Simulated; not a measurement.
# NiO2 (R-3m): further runs, part 2 of 2

**4. Density of states, PBEsol+U, collinear spin, random start (volume scaled by 1.15)**

The input, input.yaml:

```yaml
crystal:
  lattice:
    - [1.4689957981, 0.8481251195, 7.3068957565]
    - [-1.4689957981, 0.8481251195, 7.3068957565]
    - [0.0, -1.6962502389, 7.3068957565]
  atoms:
    - { symbol: Ni, position: [0.0, 0.0, 0.0], spin: 0.52 }
    - { symbol: O, position: [0.378789, 0.378789, 0.378789] }
    - { symbol: O, position: [0.621211, 0.621211, 0.621211] }
hamiltonian:
  xc: pbesol
  pseudopotentials: { kind: paw }
  hubbard:
    sites: [{ species: Ni, l: d, u_eff: 6.0 }]
    projectors: atomic
    double_counting: fll
magnetization:
  spin_polarized: true
kpoints:
  mp_grid: { grid: [11, 11, 11] }
scf:
  occupations: { method: cold, width: 0.1 }
  n_extra_bands: 7
output:
  forces: true
  stress: true
  eigenvalues: true
  dos: { projected: false, de: 0.05, nscf_kmesh: { grid: [17, 17, 17] } }
accuracy: high
```

Potentials or basis: built-in PAW.

Run with:

```sh
$ dft run input.yaml --threads 2 --pin off --max-ram 5120MiB --backend cpu --events-out ev --progress --plain --runs-dir out
```

What it wrote:

```text
Warning: RAYON_NUM_THREADS=2 ignored (pool sized by the plan → 2); use --threads N
basis.fft_grid_basis auto: the FFT boxes are laid along the combinations [[1, 0, -1], [0, 1, -1], [0, 0, 1]] of the cell's own vectors, 2.938, 2.938 and 7.501 Å long. The dense box has 24×24×60 points. Along the cell's own vectors, as sized, it would have 60×60×60, 6.25 times as many. Of the 12 symmetry operations that the crystal satisfies within crystal.symmetry.tolerance (time reversal apart; of a slab, those that keep its plane) the dense box along the cell's own vectors carries 12, and the one as laid loses 8 of those. basis.fft_grid_basis: typed keeps the cell's own vectors: state it where this run's energies or levels are differenced outside the engine with another run's, or held beside a run that keeps those vectors.
scf.n_extra_bands = 7 over 15 filled bands (N_el = 30.0): the run solves 22 bands
Engine: dft, aarch64-unknown-linux-gnu
Pseudopotentials: kind: paw
Pseudopotential: Ni, paw, valence charge 18, recommended cutoff 420 eV (normal), Ni.paw
Pseudopotential: O, paw, valence charge 6, recommended cutoff 420 eV (normal), O.paw
Functional definition: PBEsol
  exchange = pbesol_x
  correlation = pbesol_c
Crystal: 3 atoms, lattice volume = 54.622 Å³
Basis set: ecut = 420 eV, 1063 PW (Γ), FFT grids on a1−a3, a2−a3, a3, exchange–correlation on 48×48×120 points (8 copies of the dense FFT grid, shifted against one another)
Bands: 22, of which v1, the nominal top of the filled ones, is band 15 counted from 1 (14 counted from 0)
Symmetry: 12 space group operations
Space group: R-3m (ITA 166), of the structure as read, at distance tolerance 3.8e-5 Å
Magnetic group: BNS 166.97 (UNI 1327), of the structure as read, at distance tolerance 3.8e-5 Å
k-points: 146 of 1331
Non-local potential: Ni, projectors of the file, l = 0: 3, l = 1: 2, l = 2: 3, l = 3: 1
Non-local potential: O, projectors of the file, l = 0: 2, l = 1: 2, l = 2: 1
PAW form: soft (Blöchl's): semilocal exchange-correlation on the pseudo side does not see the compensation charge
PAW frozen core: Ni, regenerated for the run's functional, and the local potential with it (the file was generated under x = pbe(κ = 0.804, μ = 0.2195149727645171), c = pbe(β = 0.06672455060314922))
PAW frozen core: O, regenerated for the run's functional, and the local potential with it (the file was generated under x = pbe(κ = 0.804, μ = 0.2195149727645171), c = pbe(β = 0.06672455060314922))
PAW one-centre angular grid: Ni, 590 points (default); XC on 64 Gauss nodes
PAW one-centre angular grid: O, 110 points (default); XC on 64 Gauss nodes
Initial density: superposition of atomic densities (chi_scale 0.1, normalization cell, long waves kept (reshape's long-wave potential 0.58 eV rms))
Starting moments: Σ|m| = 0.52 μB on 1 of 3 sites
Initial wavefunctions: pseudopotential atomic-orbital guess
Functional: x = pbesol(κ = 0.804, μ = 0.12345679012345678), c = pbesol(β = 0.046)
[... 51 lines left out ...]
Spin contamination: 0.0295 ħ² per cell (⟨S²⟩ above its minimum at these occupations)
Per-site moments (μB) at R_I (Å): [(0.2086787167419412, 0.8114952420264759), (-0.09749527323701004, 0.811495242026476), (-0.09749527323700999, 0.8114952420264759)]
Free energy (F): -6920.502146 eV
Harris-Foulkes:  -6920.502146 eV  (|F-HF|=9.09e-12)
Internal energy: -6920.502146 eV  (E = F + TS)
E sigma→0 (E₀):  -6920.502146 eV
Fermi energy:    0.717554 eV
Step filling:    the computed levels leave a gap of 1.2262 eV = 12.3 smearing widths at the electron count; against every level under it full and every level over it empty, smearing changes F+E_penalty+E_count by -4.06e-20 meV and its σ→0 estimate by -3.13e-17 meV
--- Per-component energies (eV) ---
  E_band       = -696.666479
  E_kinetic    = 615.921746
  E_local      = -10003.869908  (includes V_loc(G=0)·N_el)
  E_nonlocal   = 728.658200
  E_hartree    = 4427.212251
  E_xc         = -225.453893
  E_vxc        = -289.947712  (∫ρ·V_xc dr)
  E_hubbard    = 2.747927  (on-site DFT+U / exact-exchange correction)
  E_vhub       = -20.347778  (the Hubbard potential's part of the band-sum identity)
  E_paw        = -1891.710581  (= ΣΔE_a)
  E_vpaw       = -581.510521  (= ΣTr[D̂ρ^β])
  E_aug_tail   = 0.005166  (compensation charges beyond the density's cutoff)
  E_ewald      = -574.280919
  E_core_change = 0.267865  (= ΣΔE_core)
  E_smearing   = 0.000000  (= −TS)
  E_closure    = -0.000000  (closes the sum)
  Σ components = -6920.502146   (vs F -6920.502146, Δ=0.00e0)
--- Forces (eV/Å), atoms counted from 1 ---
  atom   1  Ni    -0.00000000     0.00000000     0.00000000
  atom   2  O     -0.00000000    -0.00000000    -1.82546745
  atom   3  O      0.00000000     0.00000000     1.82546745
  max |Σ_I F_I| component: 3.17e-30 eV/Å
--- Stress (GPa, compression-positive) ---
      -17.576421      -0.000000      -0.000000
       -0.000000     -17.576421       0.000000
       -0.000000       0.000000     -10.684720
  P = ⅓ Tr σ = -15.2792 GPa (-152.792 kbar)
--- Band table (eV; the first three rows and the last of 292) ---
  k-point 0 ↑: bands = ["-102.2932", "-62.8865", "-62.8865", "-62.6092", "-17.7698", "-15.9951", "-5.4333", "-4.8808", "-4.8808", "-3.1358", "-3.1358", "-0.5536", "-0.3861", "-0.2506", "-0.2506", "2.2749", "2.2749", "7.1217", "10.0760", "10.1122", "13.7488", "18.8249"]
  k-point 1 ↑: bands = ["-102.2929", "-62.8889", "-62.8871", "-62.6089", "-17.6814", "-16.0103", "-5.3268", "-4.9421", "-4.7896", "-3.2250", "-3.2032", "-0.9001", "-0.2657", "-0.2541", "-0.1775", "2.0297", "2.2291", "7.4300", "10.2054", "10.4743", "13.9687", "18.1804"]
  k-point 2 ↑: bands = ["-102.2923", "-62.8951", "-62.8886", "-62.6082", "-17.4376", "-16.0522", "-5.1680", "-4.9573", "-4.5310", "-3.4365", "-3.4315", "-1.4175", "-0.3370", "-0.2765", "-0.0217", "1.4955", "2.1435", "8.2218", "10.6944", "11.2514", "14.5988", "16.6643"]
  k-point 145 ↓: bands = ["-102.0229", "-62.6232", "-62.6214", "-62.3486", "-17.8290", "-16.1726", "-5.3243", "-4.6775", "-4.4776", "-2.8401", "-2.8033", "-0.9734", "-0.4919", "-0.4025", "-0.2712", "2.3159", "2.5010", "8.2086", "8.3964", "11.5756", "13.6776", "18.2385"]
Occupation matrices written to <dir>
```

dos.tsv:

```text
# E-E_F[eV]	g_bin_mean(E)[states/eV]	N(E)	g_bin_mean_up(E)	g_bin_mean_dn(E)	N_up(E)	N_dn(E)
# format = dft-dos/2
# fermi_ev = 0.722803
# fermi_mp_grid = 17 17 17
# fermi_mp_shift = 0 0 0
# nscf_kmesh_grid = 17 17 17
# nscf_kmesh_shift = 0 0 0
# g_bin_mean(E): the states in a bin one row spacing wide, centred on E, divided by that spacing. States that the method places at a single energy (under output.dos.method: tetrahedron, those of a tetrahedron whose four corners have one energy) are counted whole in the row whose bin holds that energy (on the edge of two bins, in the lower row). The sum of g_bin_mean over a run of rows, times the row spacing, is the number of states from half a spacing under the first of them to half a spacing over the last (a plain sum, not the trapezoid rule).
-103.516014	0.000000e0	0.000000e0	0.000000e0	0.000000e0	0.000000e0	0.000000e0
-103.466014	0.000000e0	0.000000e0	0.000000e0	0.000000e0	0.000000e0	0.000000e0
-103.416014	0.000000e0	0.000000e0	0.000000e0	0.000000e0	0.000000e0	0.000000e0
-103.366014	0.000000e0	0.000000e0	0.000000e0	0.000000e0	0.000000e0	0.000000e0
-103.316014	0.000000e0	0.000000e0	0.000000e0	0.000000e0	0.000000e0	0.000000e0
-103.266014	0.000000e0	0.000000e0	0.000000e0	0.000000e0	0.000000e0	0.000000e0
[... 2441 lines left out ...]
18.833986	0.000000e0	4.400000e1	0.000000e0	0.000000e0	2.200000e1	2.200000e1
18.883986	0.000000e0	4.400000e1	0.000000e0	0.000000e0	2.200000e1	2.200000e1
```

occupation_matrices:

```text
# The occupation matrices of the corrected shells as a run of the program 0.0.0 ended. An entry of
# hamiltonian.hubbard.sites starts from them by `starting_ns: <path of this file>`, where that key's refused
# combinations let it.
# Free energy -6920.502146 eV.
format: dft-occupation-matrices/1
state: converged
[... 21 lines left out ...]
  site0_d_down:
    matrix:
      - [0.9949462294811358, 1.4094628242311558e-18, -9.301292375196724e-13, -7.437233337861948e-13, 3.2526065174565133e-19]
      - [1.6263032587282567e-18, 0.7595249531191139, -2.168404344971009e-19, 1.0842021724855044e-19, -0.18826545440747153]
      - [-9.301297796207586e-13, -2.168404344971009e-19, 0.7595249531208317, -0.18826545440786435, 2.168404344971009e-19]
      - [-7.437237674670638e-13, 1.0842021724855044e-19, -0.18826545440786435, 0.8456487881423548, -5.421010862427522e-20]
      - [5.421010862427522e-19, -0.1882654544074715, 0.0, -5.421010862427522e-20, 0.8456487881440722]
```

It took 51 s on 2 threads of Arm Neoverse V2, shared host; peak memory 0.9 GiB.

Results:

```yaml
Free_energy: -6920.5021 eV
Pressure: -15.3 GPa
Largest_force: 1.825 eV/Å
Band_gap_on_the_k_mesh: 1.23 eV, indirect (least direct gap 1.34 eV)
Net_moment: 0.00 μB per cell
Absolute_moment: 0.44 μB per cell
Site_moments: Ni +0.21; O -0.10 μB
```

Forces on the atoms (eV/Å):
```
Ni   0.000  0.000  0.000
O    0.000  0.000 -1.825
O    0.000  0.000  1.825
```

Stress tensor (GPa, compression positive):
```
-17.58   0.00   0.00
  0.00 -17.58   0.00
  0.00   0.00 -10.68
```

States per cell in windows of 1 eV (zero at the valence-band top; states under -8 eV left out):
```csv
from (eV),up,down
-8.0,0.00,0.00
-7.0,0.14,0.14
-6.0,1.08,0.90
-5.0,1.35,1.18
-4.0,2.29,2.16
-3.0,0.83,1.25
-2.0,1.50,1.66
-1.0,1.81,1.71
0.0,0.00,0.00
1.0,1.67,1.15
2.0,0.33,0.85
3.0,0.00,0.00
4.0,0.00,0.00
5.0,0.00,0.00
6.0,0.00,0.00
7.0,0.07,0.07
```

Eigenvalues of the final occupation matrices:
| site | spin | trace | eigenvalues |
| --- | --- | --- | --- |
| site 1 | 1 | 4.41 | 0.71 0.71 0.99 0.99 0.99 |
| site 1 | 2 | 4.21 | 0.61 0.61 0.99 1.00 1.00 |

Caveat: the magnetic or orbital state may not be the lowest; odd divisions of the mesh miss points on the zone boundary, where band edges often lie, so the gap on the mesh can be too wide; the pressure holds a Pulay correction of +0.5 GPa for the finite cutoff; the PAW data sets come from PBE, with cores solved anew for the run's functional, which leaves a small shift of forces and pressure; the starting moments weren't kept. A k mesh can miss the band edges.

**5. Atomic charges, revPBE+D3(BJ)+U, collinear spin, ferromagnetic start (volume scaled by 0.88)**

The input, input.yaml:

```yaml
crystal:
  lattice:
    - [1.3436376483, 0.7757495579, 6.6833548765]
    - [-1.3436376483, 0.7757495579, 6.6833548765]
    - [0.0, -1.5514991159, 6.6833548765]
  atoms:
    - { symbol: Ni, position: [0.0, 0.0, 0.0], spin: 1.0 }
    - { symbol: O, position: [0.378789, 0.378789, 0.378789] }
    - { symbol: O, position: [0.621211, 0.621211, 0.621211] }
hamiltonian:
  xc: revpbe
  pseudopotentials: { kind: paw, core: small }
  dispersion: d3bj
  hubbard: { sites: [{ species: Ni, l: d, u_eff: 6.0 }], double_counting: fll }
magnetization:
  spin_polarized: true
kpoints:
  mp_grid: { grid: [11, 11, 11] }
scf:
  occupations: { method: methfessel_paxton, width: 0.05 }
output:
  forces: true
  stress: true
  eigenvalues: true
  bader: true
  populations: intrinsic
basis:
  ecutwfc: "40.4 Ry"
```

Potentials or basis: built-in PAW.

Run with:

```sh
$ dft run input.yaml --threads 2 --pin off --max-ram 5120MiB --backend cpu --events-out ev --progress --plain --runs-dir out
```

What it wrote:

```text
Warning: of Ni the run reads no dataset of the core that `hamiltonian.pseudopotentials.core` asks for: this build lists none beside the file that it uses, or the input names that file
Warning: RAYON_NUM_THREADS=2 ignored (pool sized by the plan → 2); use --threads N
basis.fft_grid_basis auto: the FFT boxes are laid along the combinations [[1, 0, -1], [0, 1, -1], [0, 0, 1]] of the cell's own vectors, 2.687, 2.687 and 6.861 Å long. The dense box has 24×24×54 points. Along the cell's own vectors, as sized, it would have 54×54×54, 5.06 times as many. Of the 12 symmetry operations that the crystal satisfies within crystal.symmetry.tolerance (time reversal apart; of a slab, those that keep its plane) the dense box along the cell's own vectors carries 12, and the one as laid loses 8 of those. basis.fft_grid_basis: typed keeps the cell's own vectors: state it where this run's energies or levels are differenced outside the engine with another run's, or held beside a run that keeps those vectors.
Ni: projections on atomic orbitals take those of the free atom [Ne] 3s2 3p6 3d8 4s2, of charge +0.00 (hamiltonian.pseudopotentials.projection_atoms); the dataset's partial waves leave at most 1.6e-6 of an orbital's norm unspanned inside its sphere
O: projections on atomic orbitals take those of the free atom [He] 2s2 2p4, of charge +0.00 (hamiltonian.pseudopotentials.projection_atoms); the dataset's partial waves leave at most 1.9e-8 of an orbital's norm unspanned inside its sphere
[... 3 set-up lines as earlier in the session ...]
[... 98 lines left out ...]
  k-point 2 ↑: bands = ["-100.7349", "-61.1541", "-61.1346", "-60.8259", "-16.5101", "-14.2180", "-3.7444", "-3.4244", "-2.8277", "-1.3816", "-1.3107", "1.1201", "2.2966", "2.3352", "2.5769", "5.3058", "6.0925", "11.6021", "15.7011", "16.5441"]
  k-point 145 ↓: bands = ["-100.7369", "-61.1355", "-61.1301", "-60.8287", "-16.8826", "-14.1797", "-3.8084", "-3.4237", "-3.1800", "-1.0771", "-1.0296", "1.7323", "2.1017", "2.4406", "2.4776", "5.9558", "6.2049", "11.3670", "13.5556", "16.2531"]
Occupation matrices written to <dir>
--- intrinsic populations: 3 sites ---
  site symbol       q [e]    m [muB]
     0     Ni     16.7569     0.0000
     1      O      6.6215    -0.0000
     2      O      6.6215    -0.0000
  spilling = -0.000000 (of n_electrons = 30.000000)
--- Bader charges: 3 sites ---
  site symbol  charge [e]  shift [e]    m [muB]
     0     Ni      1.4726     0.0228     0.0000
     1      O     -0.7363     0.0114     0.0000
     2      O     -0.7363     0.0114     0.0000
  estimated error of the sums over rays = 2.2e-4 e
```

populations.tsv:

```text
# site	symbol	l	j	q_up	q_dn
# orbitals = intrinsic
# n_electrons = 30.000000
# spilling = -0.000000
# projection_atom_Ni: [Ne] 3s2 3p6 3d8 4s2
# projection_atom_O: [He] 2s2 2p4
0	Ni	0_3S	-	0.997146	0.997146
0	Ni	0_4S	-	0.227166	0.227166
0	Ni	1_3P	-	2.999266	2.999266
0	Ni	2_3D	-	4.154892	4.154881
1	O	0_2S	-	0.923862	0.923862
1	O	1_2P	-	2.386903	2.386909
2	O	0_2S	-	0.923862	0.923862
2	O	1_2P	-	2.386903	2.386909
```

It took 32 s on 2 threads of Arm Neoverse V2, shared host; peak memory 0.66 GiB.

What came out:

```yaml
Free_energy: -6975.1116 eV
Pressure: 23.0 GPa
Largest_force: 2.476 eV/Å
Band_gap_on_the_k_mesh: 2.27 eV, indirect (least direct gap 2.38 eV)
Net_moment: 0.00 μB per cell
Absolute_moment: 0.00 μB per cell
Bader_charges: Ni +1.47; O -0.74 e
```

Forces on the atoms (eV/Å):
```
Ni   0.000  0.000  0.000
O    0.000  0.000  2.476
O    0.000  0.000 -2.476
```

Eigenvalues of the final occupation matrices:
```csv
site,spin,trace,eigenvalues
site 1,1,4.08,0.55 0.55 0.99 0.99 0.99
site 1,2,4.08,0.55 0.55 0.99 0.99 0.99
```

Caveat: the magnetic or orbital state may not be the lowest; odd divisions of the mesh miss points on the zone boundary, where band edges often lie, so the gap on the mesh can be too wide; the PAW data sets come from PBE, with cores solved anew for the run's functional, which leaves a small shift of forces and pressure; the starting moments weren't kept. The state reached can hang on the start; a lower one may exist.

**6. Single point, r2SCAN+D4+U, collinear spin, ferromagnetic start**

The input, input.yaml:

```yaml
crystal:
  lattice:
    - [1.4021288975, 0.8095194964, 6.9742947559]
    - [-1.4021288975, 0.8095194964, 6.9742947559]
    - [0.0, -1.6190389928, 6.9742947559]
  atoms:
    - { symbol: Ni, spin: 1.0, position_ang: [0.0, 0.0, 0.0] }
    - { symbol: O, position_ang: [0.0, 0.0, 7.925358409] }
    - { symbol: O, position_ang: [0.0, 0.0, 12.997525859] }
hamiltonian:
  xc: r2scan
  pseudopotentials: { kind: paw }
  dispersion: d4
  hubbard:
    sites: [{ species: Ni, l: d, u_eff: 3.5 }]
    projectors: ortho-atomic
magnetization:
  spin_polarized: true
kpoints:
  mp_grid: { grid: [16, 16, 16] }
scf:
  occupations: { method: tetrahedron }
output:
  forces: true
  stress: true
```

Potentials or basis: built-in PAW.

Run with:

```sh
$ dft run input.yaml --threads 2 --pin off --max-ram 5120MiB --backend cpu --events-out ev --progress --plain --runs-dir out
```

Run time: 3.1 min. Hardware: 2 threads of Arm Neoverse V2, shared host; peak memory 1.3 GiB.

Results (log left out):

```yaml
Free_energy: -6978.2153 eV
Pressure: -4.5 GPa
Largest_force: 0.385 eV/Å
Band_gap_on_the_k_mesh: 2.08 eV, indirect (least direct gap 2.14 eV)
Net_moment: 0.00 μB per cell
Absolute_moment: 0.00 μB per cell
```

Forces on the atoms (eV/Å):
```
Ni   0.000  0.000  0.000
O    0.000  0.000 -0.385
O    0.000  0.000  0.385
```

Stress tensor (GPa, compression positive):
```
-5.28  0.00  0.00
 0.00 -5.28  0.00
 0.00  0.00 -2.83
```

Levels at points of the mesh, in eV from the valence-band top:
Spin up:
| k point | band 11 | band 12 | band 13 | band 14 | band 15 | band 16 | band 17 | band 18 | band 19 | band 20 |
| --- | --- | --- | --- | --- | --- | --- | --- | --- | --- | --- |
| (0.00, 0.00, 0.00) | -2.94 | -0.58 | -0.55 | -0.29 | -0.29 | 3.20 | 3.20 | 8.42 | 11.92 | 12.03 |
| (0.00, 0.00, -0.50) | -2.80 | -2.26 | -1.95 | -1.31 | -1.09 | 2.52 | 3.10 | 13.69 | 14.10 | 15.11 |
| (0.00, -0.50, -0.50) | -2.80 | -2.26 | -1.95 | -1.31 | -1.08 | 2.51 | 3.10 | 13.87 | 14.43 | 14.67 |
| (-0.50, -0.50, -0.50) | -2.94 | -0.62 | -0.54 | -0.29 | -0.29 | 3.20 | 3.20 | 9.21 | 9.97 | 12.96 |
Spin down:
```
              k point  band 13  band 14  band 15  band 16  band 17  band 18
   (0.00, 0.00, 0.00)    -0.55    -0.29    -0.29     3.20     3.20     8.42
  (0.00, 0.00, -0.50)    -1.95    -1.31    -1.09     2.52     3.10    13.69
 (0.00, -0.50, -0.50)    -1.95    -1.31    -1.08     2.51     3.10    13.87
(-0.50, -0.50, -0.50)    -0.54    -0.29    -0.29     3.20     3.20     9.21
```

Eigenvalues of the final occupation matrices:
```tsv
site	spin	trace	eigenvalues
site 1	1	4.11	0.57 0.57 0.99 0.99 0.99
site 1	2	4.11	0.57 0.57 0.99 0.99 0.99
```

Caveat: the magnetic or orbital state may not be the lowest; the PAW data sets come from PBE, with cores solved anew for the run's functional, which leaves a small shift of forces and pressure; with tetrahedron occupations forces and stress needn't match the slope of the energy; the starting moments weren't kept.

**7. The runs side by side**

| task | level | potentials or basis | spin | U | cell | k mesh | cutoff (eV) | smearing | hubbard projectors | double counting | other keys | gap on the mesh (eV) | pressure (GPa) | moment (μB) | largest force (eV/Å) |
| --- | --- | --- | --- | --- | --- | --- | --- | --- | --- | --- | --- | --- | --- | --- | --- |
| single point | PBEsol+U | PseudoDojo stringent (PBEsol files) | collinear, random start | Ni d U = 4.5 eV | cell strained at random at fixed volume | 8 × 8 × 8 | 1415 | methfessel-paxton 0.1 eV | ortho-atomic | fll | - | 1.74 | -4.3 | 0.00 | 0.31 |
| atomic charges | LDA+U | built-in PAW | non-collinear, ferromagnetic start, SOC | Ni d U = 7.0 eV | as given | 16 × 16 × 16 | 420 | fermi-dirac 0.15 eV | ortho-atomic (the default) | amf | kpoints.mp_grid.grid = 16 × 16 × 16; scf.algorithm = direct_min; … | 2.01 | -8.5 | - | 0.96 |
| density of states | PBEsol+U | built-in PAW | collinear, random start | Ni d U = 6.0 eV | volume scaled by 1.15 | 11 × 11 × 11 | 420 | cold 0.1 eV | atomic | fll | accuracy = high | 1.23 | -15.3 | 0.00 | 1.83 |
| atomic charges | revPBE+D3(BJ)+U | built-in PAW | collinear, ferromagnetic start | Ni d U = 6.0 eV | volume scaled by 0.88 | 11 × 11 × 11 | 550 | methfessel-paxton 0.05 eV | ortho-atomic (the default) | fll | basis.ecutwfc = 40.4 Ry | 2.27 | 23.0 | 0.00 | 2.48 |
| single point | r2SCAN+D4+U | built-in PAW | collinear, ferromagnetic start | Ni d U = 3.5 eV | as given | 16 × 16 × 16 | 500 | tetrahedron | ortho-atomic | fll (the default) | kpoints.mp_grid.grid = 16 × 16 × 16 | 2.08 | -4.5 | 0.00 | 0.39 |

Caveats: the magnetic or orbital state may not be the lowest; the starting moments weren't kept; the PAW data sets come from PBE, with cores solved anew for the run's functional, which leaves a small shift of forces and pressure (some runs); odd divisions of the mesh miss points on the zone boundary, where band edges often lie, so the gap on the mesh can be too wide (some runs); moments are unreliable in this version under spin-orbit coupling with a hybrid or U, so they aren't listed (some runs); the thresholds are loose for stress (some runs); with tetrahedron occupations forces and stress needn't match the slope of the energy (some runs).

Total energies depend on the potentials used, so only differences within one code and one set of settings carry meaning.
